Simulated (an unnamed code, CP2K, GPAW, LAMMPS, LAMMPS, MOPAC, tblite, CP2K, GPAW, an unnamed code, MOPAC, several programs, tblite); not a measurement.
# ZnCdS2 from cheap methods to r2SCAN

Aim: run ZnCdS2 through methods of unlike cost and see what each gets.

Method: no spin polarisation, static lattice; gaps from single points on the cell relaxed beforehand with r²SCAN, in LAMMPS, MOPAC, tblite, CP2K, GPAW, the unnamed code (versions at each run).

1 further run of the same task is left out (set aside as unsound or not needed).

### Step 1. The structure to begin with

It takes space group P3m1 (No. 156, trigonal). Conventional cell: a = 3.965 Å, b = 3.965 Å, c = 6.577 Å, α = 90.00°, β = 90.00°, γ = 120.00°. Zn (site symmetry 3m) is surrounded by 4 S at 2.33 to 2.40 Å. Cd (site symmetry 3m) is surrounded by 4 S at 2.50 to 2.53 Å. Around S (site symmetry 3m) lie 3 Zn at 2.40 Å and 1 Cd at 2.53 Å. Around S (site symmetry 3m) lie 1 Zn at 2.33 Å and 3 Cd at 2.50 Å.

Structure file:

```
CELL_PARAMETERS angstrom
3.96492 0.00000 0.00000
-1.98246 3.43372 0.00000
0.00000 0.00000 6.57685
ATOMIC_POSITIONS crystal
Zn 0.00000 0.00000 0.99995
Cd 0.33333 0.66667 0.50667
S 0.33333 0.66667 0.89189
S 0.00000 0.00000 0.35349
```

The structure type (database structure) is imposed and need not be the compound's stable one.

### Step 2. PM6 (semi-empirical, MOPAC 23.2.5)

The gap of PM6 and PM7 is a difference of Hartree-Fock-like orbital energies, with no screening; it often comes out too large, and it hangs on the parameters.

run.mop reads:

```
PM6 1SCF GRADIENTS AUX(PRECISION=6) THREADS=1
crystal as a cluster of 3x3x2 conventional cells

Zn 0.000000 1 0.000000 1 6.576488 1
Cd -0.000000 1 2.289145 1 3.332316 1
S -0.000000 1 2.289145 1 5.865809 1
S 0.000000 1 0.000000 1 2.324864 1
Zn 0.000000 1 0.000000 1 13.153333 1
Cd -0.000000 1 2.289145 1 9.909161 1
S -0.000000 1 2.289145 1 12.442654 1
S 0.000000 1 0.000000 1 8.901709 1
Zn -1.982458 1 3.433718 1 6.576488 1
Cd -1.982458 1 5.722863 1 3.332316 1
S -1.982458 1 5.722863 1 5.865809 1
S -1.982458 1 3.433718 1 2.324864 1
Zn -1.982458 1 3.433718 1 13.153333 1
Cd -1.982458 1 5.722863 1 9.909161 1
S -1.982458 1 5.722863 1 12.442654 1
S -1.982458 1 3.433718 1 8.901709 1
Zn -3.964916 1 6.867436 1 6.576488 1
Cd -3.964916 1 9.156581 1 3.332316 1
S -3.964916 1 9.156581 1 5.865809 1
S -3.964916 1 6.867436 1 2.324864 1
Zn -3.964916 1 6.867436 1 13.153333 1
Cd -3.964916 1 9.156581 1 9.909161 1
S -3.964916 1 9.156581 1 12.442654 1
S -3.964916 1 6.867436 1 8.901709 1
Zn 3.964916 1 0.000000 1 6.576488 1
Cd 3.964916 1 2.289145 1 3.332316 1
S 3.964916 1 2.289145 1 5.865809 1
S 3.964916 1 0.000000 1 2.324864 1
Zn 3.964916 1 0.000000 1 13.153333 1
Cd 3.964916 1 2.289145 1 9.909161 1
S 3.964916 1 2.289145 1 12.442654 1
S 3.964916 1 0.000000 1 8.901709 1
Zn 1.982458 1 3.433718 1 6.576488 1
Cd 1.982458 1 5.722863 1 3.332316 1
S 1.982458 1 5.722863 1 5.865809 1
S 1.982458 1 3.433718 1 2.324864 1
Zn 1.982458 1 3.433718 1 13.153333 1
Cd 1.982458 1 5.722863 1 9.909161 1
S 1.982458 1 5.722863 1 12.442654 1
S 1.982458 1 3.433718 1 8.901709 1
Zn -0.000000 1 6.867436 1 6.576488 1
Cd -0.000000 1 9.156581 1 3.332316 1
S -0.000000 1 9.156581 1 5.865809 1
S -0.000000 1 6.867436 1 2.324864 1
Zn -0.000000 1 6.867436 1 13.153333 1
Cd -0.000000 1 9.156581 1 9.909161 1
S -0.000000 1 9.156581 1 12.442654 1
S -0.000000 1 6.867436 1 8.901709 1
Zn 7.929832 1 0.000000 1 6.576488 1
Cd 7.929832 1 2.289145 1 3.332316 1
S 7.929832 1 2.289145 1 5.865809 1
S 7.929832 1 0.000000 1 2.324864 1
Zn 7.929832 1 0.000000 1 13.153333 1
Cd 7.929832 1 2.289145 1 9.909161 1
S 7.929832 1 2.289145 1 12.442654 1
S 7.929832 1 0.000000 1 8.901709 1
Zn 5.947374 1 3.433718 1 6.576488 1
Cd 5.947374 1 5.722863 1 3.332316 1
S 5.947374 1 5.722863 1 5.865809 1
S 5.947374 1 3.433718 1 2.324864 1
Zn 5.947374 1 3.433718 1 13.153333 1
Cd 5.947374 1 5.722863 1 9.909161 1
S 5.947374 1 5.722863 1 12.442654 1
S 5.947374 1 3.433718 1 8.901709 1
Zn 3.964916 1 6.867436 1 6.576488 1
Cd 3.964916 1 9.156581 1 3.332316 1
S 3.964916 1 9.156581 1 5.865809 1
S 3.964916 1 6.867436 1 2.324864 1
Zn 3.964916 1 6.867436 1 13.153333 1
Cd 3.964916 1 9.156581 1 9.909161 1
S 3.964916 1 9.156581 1 12.442654 1
S 3.964916 1 6.867436 1 8.901709 1
Tv 11.894747 1 0.000000 1 0.000000 1
Tv -5.947374 1 10.301153 1 0.000000 1
Tv 0.000000 1 0.000000 1 13.153690 1
```

Command:

```console
$ mopac run.mop
```

Output (excerpt; [...] marks lines left out):

```text
[...]
           Empirical Formula: Zn18 Cd18 S36  =    72 atoms
[...]
     SCF FIELD WAS ACHIEVED
[...]
                                                       MOPAC v23.2.5 Linux
          FINAL HEAT OF FORMATION =      -2366.83579 KCAL/MOL =   -9902.84093 KJ/MOL
          H.o.F. per unit cell    =       -131.49088 KCAL, for 18 unit cells, unit cell = Zn1 Cd1 S2
          GRADIENT NORM           =        150.39811          =       17.72459 PER ATOM
          IONIZATION POTENTIAL    =          7.555117 EV
          HOMO LUMO ENERGIES (EV) =         -7.555 -4.937
          NO. OF FILLED LEVELS    =        144
          MOLECULAR WEIGHT        =       4354.3800         POINT GROUP:  C1
          VOLUME OF UNIT CELL     =       1611.716 CUBIC ANGSTROMS
          DENSITY                 =          4.486 GRAMS/CC
                              A   =         11.895 ANGSTROMS
                              B   =         11.895 ANGSTROMS
                              C   =         13.154 ANGSTROMS
[...]
                             CARTESIAN COORDINATES
   1   Zn        0.000000000     0.000000000     6.576488000
   2   Cd       -0.000000000     2.289145000     3.332316000
   3    S       -0.000000000     2.289145000     5.865809000
   4    S        0.000000000     0.000000000     2.324864000
   5   Zn        0.000000000     0.000000000    13.153333000
   6   Cd       -0.000000000     2.289145000     9.909161000
   7    S       -0.000000000     2.289145000    12.442654000
   8    S        0.000000000     0.000000000     8.901709000
   9   Zn       -1.982458000     3.433718000     6.576488000
  10   Cd       -1.982458000     5.722863000     3.332316000
  11    S       -1.982458000     5.722863000     5.865809000
  12    S       -1.982458000     3.433718000     2.324864000
  13   Zn       -1.982458000     3.433718000    13.153333000
[...]
              NET ATOMIC CHARGES AND DIPOLE CONTRIBUTIONS
  ATOM NO.   TYPE          CHARGE      No. of ELECS.   s-Pop       p-Pop       d-Pop
    1         Zn           0.429363        1.5706     0.99115     0.57949
    2         Cd           0.949259        1.0507     0.68814     0.36260
    3          S          -0.548173        6.5482     1.86642     4.63196     0.04980
    4          S          -0.828974        6.8290     1.86537     4.92544     0.03816
    5         Zn           0.429310        1.5707     0.99117     0.57952
    6         Cd           0.949253        1.0507     0.68816     0.36259
    7          S          -0.547915        6.5479     1.86642     4.63168     0.04981
    8          S          -0.829145        6.8291     1.86538     4.92561     0.03816
    9         Zn           0.429316        1.5707     0.99121     0.57948
   10         Cd           0.949227        1.0508     0.68816     0.36261
   11          S          -0.549235        6.5492     1.86641     4.63304     0.04979
   12          S          -0.829203        6.8292     1.86538     4.92567     0.03816
[...]
 * JOB ENDED NORMALLY *
[...]
```

Gap 2.62 eV. The 72 atoms of the cluster fold only a few k-points onto the zone centre, so gap and energy may not be converged in the cluster's size.

### Step 3. PM7 (semi-empirical, MOPAC 23.2.5)

run.mop reads:

```
PM7 1SCF GRADIENTS AUX(PRECISION=6) THREADS=1
crystal as a cluster of 3x3x2 conventional cells

Zn 0.000000 1 0.000000 1 6.576488 1
Cd -0.000000 1 2.289145 1 3.332316 1
S -0.000000 1 2.289145 1 5.865809 1
S 0.000000 1 0.000000 1 2.324864 1
Zn 0.000000 1 0.000000 1 13.153333 1
Cd -0.000000 1 2.289145 1 9.909161 1
S -0.000000 1 2.289145 1 12.442654 1
S 0.000000 1 0.000000 1 8.901709 1
Zn -1.982458 1 3.433718 1 6.576488 1
Cd -1.982458 1 5.722863 1 3.332316 1
S -1.982458 1 5.722863 1 5.865809 1
S -1.982458 1 3.433718 1 2.324864 1
Zn -1.982458 1 3.433718 1 13.153333 1
Cd -1.982458 1 5.722863 1 9.909161 1
S -1.982458 1 5.722863 1 12.442654 1
S -1.982458 1 3.433718 1 8.901709 1
Zn -3.964916 1 6.867436 1 6.576488 1
Cd -3.964916 1 9.156581 1 3.332316 1
S -3.964916 1 9.156581 1 5.865809 1
S -3.964916 1 6.867436 1 2.324864 1
Zn -3.964916 1 6.867436 1 13.153333 1
Cd -3.964916 1 9.156581 1 9.909161 1
S -3.964916 1 9.156581 1 12.442654 1
S -3.964916 1 6.867436 1 8.901709 1
Zn 3.964916 1 0.000000 1 6.576488 1
Cd 3.964916 1 2.289145 1 3.332316 1
S 3.964916 1 2.289145 1 5.865809 1
S 3.964916 1 0.000000 1 2.324864 1
Zn 3.964916 1 0.000000 1 13.153333 1
Cd 3.964916 1 2.289145 1 9.909161 1
S 3.964916 1 2.289145 1 12.442654 1
S 3.964916 1 0.000000 1 8.901709 1
Zn 1.982458 1 3.433718 1 6.576488 1
Cd 1.982458 1 5.722863 1 3.332316 1
S 1.982458 1 5.722863 1 5.865809 1
S 1.982458 1 3.433718 1 2.324864 1
Zn 1.982458 1 3.433718 1 13.153333 1
Cd 1.982458 1 5.722863 1 9.909161 1
S 1.982458 1 5.722863 1 12.442654 1
S 1.982458 1 3.433718 1 8.901709 1
Zn -0.000000 1 6.867436 1 6.576488 1
Cd -0.000000 1 9.156581 1 3.332316 1
S -0.000000 1 9.156581 1 5.865809 1
S -0.000000 1 6.867436 1 2.324864 1
Zn -0.000000 1 6.867436 1 13.153333 1
Cd -0.000000 1 9.156581 1 9.909161 1
S -0.000000 1 9.156581 1 12.442654 1
S -0.000000 1 6.867436 1 8.901709 1
Zn 7.929832 1 0.000000 1 6.576488 1
Cd 7.929832 1 2.289145 1 3.332316 1
S 7.929832 1 2.289145 1 5.865809 1
S 7.929832 1 0.000000 1 2.324864 1
Zn 7.929832 1 0.000000 1 13.153333 1
Cd 7.929832 1 2.289145 1 9.909161 1
S 7.929832 1 2.289145 1 12.442654 1
S 7.929832 1 0.000000 1 8.901709 1
Zn 5.947374 1 3.433718 1 6.576488 1
Cd 5.947374 1 5.722863 1 3.332316 1
S 5.947374 1 5.722863 1 5.865809 1
S 5.947374 1 3.433718 1 2.324864 1
Zn 5.947374 1 3.433718 1 13.153333 1
Cd 5.947374 1 5.722863 1 9.909161 1
S 5.947374 1 5.722863 1 12.442654 1
S 5.947374 1 3.433718 1 8.901709 1
Zn 3.964916 1 6.867436 1 6.576488 1
Cd 3.964916 1 9.156581 1 3.332316 1
S 3.964916 1 9.156581 1 5.865809 1
S 3.964916 1 6.867436 1 2.324864 1
Zn 3.964916 1 6.867436 1 13.153333 1
Cd 3.964916 1 9.156581 1 9.909161 1
S 3.964916 1 9.156581 1 12.442654 1
S 3.964916 1 6.867436 1 8.901709 1
Tv 11.894747 1 0.000000 1 0.000000 1
Tv -5.947374 1 10.301153 1 0.000000 1
Tv 0.000000 1 0.000000 1 13.153690 1
```

Command:

```console
$ mopac run.mop
```

Output (excerpt; [...] marks lines left out):

```text
[...]
           Empirical Formula: Zn18 Cd18 S36  =    72 atoms
[...]
     SCF FIELD WAS ACHIEVED
[...]
                                                       MOPAC v23.2.5 Linux
          FINAL HEAT OF FORMATION =      -1440.78716 KCAL/MOL =   -6028.25347 KJ/MOL
          H.o.F. per unit cell    =        -80.04373 KCAL, for 18 unit cells, unit cell = Zn1 Cd1 S2
          GRADIENT NORM           =        182.17358          =       21.46936 PER ATOM
          IONIZATION POTENTIAL    =          8.270548 EV
          HOMO LUMO ENERGIES (EV) =         -8.271 -2.749
          NO. OF FILLED LEVELS    =        144
          MOLECULAR WEIGHT        =       4354.3800         POINT GROUP:  C1
          VOLUME OF UNIT CELL     =       1611.716 CUBIC ANGSTROMS
          DENSITY                 =          4.486 GRAMS/CC
                              A   =         11.895 ANGSTROMS
                              B   =         11.895 ANGSTROMS
                              C   =         13.154 ANGSTROMS
[...]
              NET ATOMIC CHARGES AND DIPOLE CONTRIBUTIONS
  ATOM NO.   TYPE          CHARGE      No. of ELECS.   s-Pop       p-Pop       d-Pop
    1         Zn           0.882451        1.1175     0.83550     0.28204
    2         Cd           0.313407        1.6866     0.66193     1.02467
    3          S          -0.730077        6.7301     1.82470     4.86564     0.03974
    4          S          -0.465760        6.4658     1.77278     4.65348     0.03950
    5         Zn           0.882451        1.1175     0.83550     0.28204
    6         Cd           0.313407        1.6866     0.66193     1.02466
    7          S          -0.730078        6.7301     1.82470     4.86564     0.03974
    8          S          -0.465760        6.4658     1.77278     4.65348     0.03950
    9         Zn           0.882460        1.1175     0.83550     0.28204
   10         Cd           0.313419        1.6866     0.66192     1.02466
   11          S          -0.730116        6.7301     1.82469     4.86568     0.03974
   12          S          -0.465789        6.4658     1.77278     4.65351     0.03950
[...]
 * JOB ENDED NORMALLY *
[...]
```

Gap 5.52 eV. The 72 atoms of the cluster fold only a few k-points onto the zone centre, so gap and energy may not be converged in the cluster's size.

Further single points at scaled volumes (the reference cell, shape and fractional coordinates held; logs not shown):

```csv
volume (Å³/atom),"energy (meV/atom, from the lowest)"
19.70,182.2
21.04,51.6
22.38,0.0
23.73,5.5
25.07,55.4
```

A third-order Birch-Murnaghan fit gives V₀ = 22.88 Å³ an atom and B₀ = 105 GPa, with shape and fractional coordinates held.

### Step 4. GFN2-xTB (tight binding, tblite 0.8.0)

run.py reads:

```python
import json
from ase import Atoms
from ase.build import make_supercell
from ase.units import Bohr, GPa, Hartree
from tblite.interface import Calculator

atoms = Atoms(['Zn', 'Cd', 'S', 'S'],
              cell=[[3.964916, 0.0, 0.0], [-1.982458, 3.433718, 0.0], [0.0, 0.0, 6.576845]],
              scaled_positions=[[0.0, -0.0, 0.999946], [0.333333, 0.666667, 0.506674], [0.333333, 0.666667, 0.891888], [0.0, -0.0, 0.353492]],
              pbc=True)
cluster = make_supercell(atoms, [[3, 0, 0], [0, 3, 0], [0, 0, 2]])
calc = Calculator('GFN2-xTB', cluster.numbers, cluster.positions / Bohr, lattice=cluster.cell[:] / Bohr, periodic=cluster.pbc)
calc.set('temperature', 0.02 / Hartree)
calc.set('max-iter', 150)
res = calc.singlepoint()
levels = res.get('orbital-energies') * Hartree
nv = round(res.get('orbital-occupations').sum() / 2)
cells = len(cluster) // len(atoms)
out = {'energy_per_cell': res.get('energy') * Hartree / cells, 'homo': levels[nv - 1], 'lumo': levels[nv],
       'stress': (-res.get('virial') * Hartree / cluster.get_volume() / GPa).tolist(), 'charges': res.get('charges')[:len(atoms)].tolist(), 'electrons': 2 * nv / cells}
json.dump(out, open('results.json', 'w'))
for key, value in out.items():
    print(key, value)
```

Command:

```console
$ python run.py
```

Output:

```text
------------------------------------------------------------
  cycle        total energy    energy error   density error
------------------------------------------------------------
      1     -123.7312602360  -1.2404187E+02   6.2843873E-01
      2     -135.6306841124  -1.1899424E+01   5.5734219E-01
      3     -140.8244987705  -5.1938147E+00   2.3385356E-01
      4     -141.1691134374  -3.4461467E-01   1.3401483E-01
      5     -141.2815241904  -1.1241075E-01   4.0746194E-02
      6     -141.2903222419  -8.7980515E-03   2.5384090E-02
      7     -141.2979942749  -7.6720329E-03   2.3876422E-02
      8     -141.0872938775   2.1070040E-01   4.5832131E-02
      9     -141.2900653882  -2.0277151E-01   5.3012012E-03
     10     -141.2915121343  -1.4467461E-03   2.9855466E-03
     11     -141.2912395126   2.7262171E-04   2.8162287E-03
     12     -141.2915972473  -3.5773468E-04   5.1215202E-04
     13     -141.2916053082  -8.0609209E-06   2.5437440E-04
     14     -141.2916054908  -1.8255301E-07   1.8392972E-04
     15     -141.2916056266  -1.3582343E-07   4.9118263E-05
     16     -141.2916056525  -2.5921253E-08   2.0853039E-05
     17     -141.2916056535  -9.7534780E-10   6.4892780E-06
------------------------------------------------------------

energy_per_cell -213.59669019112755
homo -9.882401509417512
lumo -9.458426652377167
stress [[3.0496987474598987, -5.8235040830333384e-05, 3.156954675998598e-06], [-5.823504083034055e-05, 3.0496314426541655, -8.049032803373072e-07], [3.1569546761008904e-06, -8.049032803656548e-07, 1.6782462359237724]]
charges [0.30778102246546113, 0.3426029490734407, -0.2949925093048467, -0.3553894125728703]
electrons 16.0
```

Gap 0.42 eV; pressure 2.6 GPa. The 72 atoms of the cluster fold only a few k-points onto the zone centre, so gap and energy may not be converged in the cluster's size.

Further single points at scaled volumes (the reference cell, shape and fractional coordinates held; logs not shown):

```csv
volume (Å³/atom),"energy (meV/atom, from the lowest)"
19.70,116.5
21.04,46.4
22.38,10.7
23.73,0.0
25.07,4.4
```

A third-order Birch-Murnaghan fit gives V₀ = 23.92 Å³ an atom and B₀ = 32 GPa, with shape and fractional coordinates held.

### Step 5. PBE/DZVP (small basis, CP2K 2026.2)

A small atomic basis brings errors of its own in gap and pressure, and the grid adds noise to the pressure.

run.inp reads:

```
&GLOBAL
 PROJECT run
 RUN_TYPE ENERGY_FORCE
 PRINT_LEVEL LOW
&END GLOBAL
&FORCE_EVAL
 METHOD QS
 STRESS_TENSOR ANALYTICAL
 &DFT
  BASIS_SET_FILE_NAME BASIS_MOLOPT
  POTENTIAL_FILE_NAME GTH_POTENTIALS
  &QS
   EXTRAPOLATION USE_GUESS
  &END QS
  &MGRID
   CUTOFF 500
   REL_CUTOFF 50
  &END MGRID
  &XC
   &XC_FUNCTIONAL PBE
   &END XC_FUNCTIONAL
  &END XC
  &KPOINTS
   SCHEME MONKHORST-PACK 5 5 5
   SYMMETRY F
   FULL_GRID F
  &END KPOINTS
  &SCF
   ADDED_MOS 10
   EPS_SCF 1e-6
   MAX_SCF 80
   &DIAGONALIZATION
   &END DIAGONALIZATION
   &MIXING
    METHOD BROYDEN_MIXING
    ALPHA 0.3
   &END MIXING
   &SMEAR
    METHOD FERMI_DIRAC
    ELECTRONIC_TEMPERATURE [K] 232
   &END SMEAR
   &PRINT
    &ITERATION_INFO
    &END ITERATION_INFO
   &END PRINT
  &END SCF
  &PRINT
   &BAND_STRUCTURE
    FILE_NAME bands.bs
    ADDED_MOS 6
    &KPOINT_SET
     UNITS B_VECTOR
     SPECIAL_POINT 0.00000000 0.00000000 0.00000000
     NPOINTS 0
    &END KPOINT_SET
    &KPOINT_SET
     UNITS B_VECTOR
     SPECIAL_POINT 0.50000000 0.00000000 0.00000000
     NPOINTS 0
    &END KPOINT_SET
    &KPOINT_SET
     UNITS B_VECTOR
     SPECIAL_POINT 0.33333333 0.33333333 0.00000000
     NPOINTS 0
    &END KPOINT_SET
    &KPOINT_SET
     UNITS B_VECTOR
     SPECIAL_POINT 0.00000000 0.00000000 0.50000000
     NPOINTS 0
    &END KPOINT_SET
    &KPOINT_SET
     UNITS B_VECTOR
     SPECIAL_POINT 0.50000000 0.00000000 0.50000000
     NPOINTS 0
    &END KPOINT_SET
    &KPOINT_SET
     UNITS B_VECTOR
     SPECIAL_POINT 0.33333333 0.33333333 0.50000000
     NPOINTS 0
    &END KPOINT_SET
    &KPOINT_SET
     UNITS B_VECTOR
     SPECIAL_POINT 0.25000000 0.00000000 0.00000000
     NPOINTS 0
    &END KPOINT_SET
    &KPOINT_SET
     UNITS B_VECTOR
     SPECIAL_POINT 0.00000000 0.25000000 0.00000000
     NPOINTS 0
    &END KPOINT_SET
    &KPOINT_SET
     UNITS B_VECTOR
     SPECIAL_POINT 0.00000000 0.00000000 0.25000000
     NPOINTS 0
    &END KPOINT_SET
    &KPOINT_SET
     UNITS B_VECTOR
     SPECIAL_POINT 0.25000000 0.25000000 0.00000000
     NPOINTS 0
    &END KPOINT_SET
    &KPOINT_SET
     UNITS B_VECTOR
     SPECIAL_POINT 0.25000000 0.00000000 0.25000000
     NPOINTS 0
    &END KPOINT_SET
    &KPOINT_SET
     UNITS B_VECTOR
     SPECIAL_POINT 0.00000000 0.25000000 0.25000000
     NPOINTS 0
    &END KPOINT_SET
    &KPOINT_SET
     UNITS B_VECTOR
     SPECIAL_POINT 0.25000000 0.25000000 0.25000000
     NPOINTS 0
    &END KPOINT_SET
   &END BAND_STRUCTURE
  &END PRINT
 &END DFT
 &SUBSYS
  &CELL
   A 3.96491579 0.00000000 0.00000000
   B -1.98245789 3.43371780 0.00000000
   C 0.00000000 0.00000000 6.57684507
  &END CELL
  &COORD
   SCALED
   Zn 0.00000000 -0.00000000 0.99994571
   Cd 0.33333333 0.66666667 0.50667396
   S 0.33333333 0.66666667 0.89188801
   S 0.00000000 -0.00000000 0.35349232
  &END COORD
  &KIND Zn
   BASIS_SET DZVP-MOLOPT-SR-GTH
   POTENTIAL GTH-PBE
  &END KIND
  &KIND Cd
   BASIS_SET DZVP-MOLOPT-SR-GTH
   POTENTIAL GTH-PBE
  &END KIND
  &KIND S
   BASIS_SET DZVP-MOLOPT-SR-GTH
   POTENTIAL GTH-PBE
  &END KIND
 &END SUBSYS
 &PRINT
  &STRESS_TENSOR
  &END STRESS_TENSOR
  &FORCES
  &END FORCES
 &END PRINT
&END FORCE_EVAL
```

Command:

```console
$ cp2k.psmp -i run.inp
```

Output (excerpt; [...] marks lines left out):

```text
[...]
 CP2K| version string:                                       CP2K version 2026.2
[...]
                             - Atoms:                                          4
[...]
                             - Spherical basis functions:                     76
[...]
 Number of electrons:                                                         36
[...]
     1 NoMix/Diag. 0.30E+00     1.71787261      -127.2469160506 -1.27E+02
[...]
    13 Broy./Diag. 0.30E+00     0.00000070      -127.1166590894  4.77E-06
  *** SCF run converged in    13 steps ***
[...]
  Overlap energy of the core charge distribution:               0.00000000127379
  Self energy of the core charge distribution:               -201.86694679177018
  Core Hamiltonian energy:                                     60.48962075551581
  Hartree energy:                                              34.46282073456474
  Exchange-correlation energy:                                -20.20215378900670
  Electronic entropic energy:                                  -0.00000000000000
  Fermi energy:                                                 0.15019653297964
  Total energy:                                              -127.11665908942257
  Total energy (extrapolated to T->0):                       -127.11665908942257
[...]
 ENERGY| Total FORCE_EVAL ( QS ) energy [hartree]           -127.116653870708163
 FORCES| Atomic forces [hartree/bohr]
 FORCES|   Atom     x               y               z               |f|
 FORCES|      1 -4.23396575E-06  2.60851701E-06 -6.12278717E-04   6.12298913E-04
 FORCES|      2 -7.12995136E-07  4.47210653E-07  7.94330622E-04   7.94331068E-04
 FORCES|      3  4.95830643E-06 -3.00731862E-06  1.28122585E-03   1.28123898E-03
 FORCES|      4  1.54559900E-08 -6.39027339E-08 -1.24496205E-03   1.24496205E-03
 FORCES| Sum     2.68015303E-08 -1.54936960E-08  2.18315707E-04
 FORCES| Total atomic force                                       2.18315709E-04
[...]
```

Wall time 30 s (2 threads of Intel Xeon Platinum 8375C at 2.90GHz (Ice Lake), shared host); peak memory 0.41 GiB.

Gap 1.36 eV; pressure 2.6 GPa.

Further single points at scaled volumes (the reference cell, shape and fractional coordinates held; logs not shown):

```csv
volume (Å³/atom),"energy (meV/atom, from the lowest)"
19.70,138.2
21.04,47.4
22.38,6.1
23.73,0.0
25.07,20.9
```

A third-order Birch-Murnaghan fit gives V₀ = 23.30 Å³ an atom and B₀ = 60 GPa, with shape and fractional coordinates held.

(Part 1 of 2 ends here.)
